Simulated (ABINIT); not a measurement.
## CoO in ABINIT: the effect of Hubbard term

The system is CoO.

```xyz
2
Lattice="0.0000 2.1315 2.1315 2.1315 0.0000 2.1315 2.1315 2.1315 0.0000" Properties=species:S:1:pos:R:3 pbc="T T T"
Co    0.0000    0.0000    0.0000
O     2.1315    2.1315    2.1315
```

Alike in all runs:

```yaml
Program: ABINIT 10.8.3 (patched build)
Task: projected density of states
Functional: LDA
Potentials_or_basis: JTH PAW PBE v2.0
Cutoff: 707 eV
k_mesh: 9 × 9 × 9
Occupations: fermi-dirac, width 0.05 eV
Spin: collinear spin, ferromagnetic start
Starting_moments: "[2.0, 0.0] μB"
Double_counting_usepawu: 1
k_mesh_for_the_DOS: 13 × 13 × 13
Fine-grid_cutoff: 1306.15 eV
```

```csv
Hubbard term,pressure (GPa)
Co d U = 0 eV,?
Co d U = 2 eV,-16.8
Co d U = 4 eV,-15.9
Co d U = 6 eV,-14.8
```

**Question.** What does the run with Hubbard term Co d U = 0 eV give?

**Answer.** Pressure -19.3 GPa.

Worked out: A straight line through the other rows of the pressure, of slope 0.5 GPa per eV, extrapolates to -17.8 GPa, against the run's -19.3.

Caveats: the PAW data sets were made with another functional, which shifts forces and pressure a little; a cell with one magnetic atom can't hold antiferromagnetic order, which such compounds often take.

Cost: 4 timed runs behind this (inputs of 2 atoms) took 3.7 to 3.9 min of wall time each, on one thread of Arm Neoverse V1. Launch command: `abinit run.abi > log 2>&1`. The hosts were shared with other jobs.
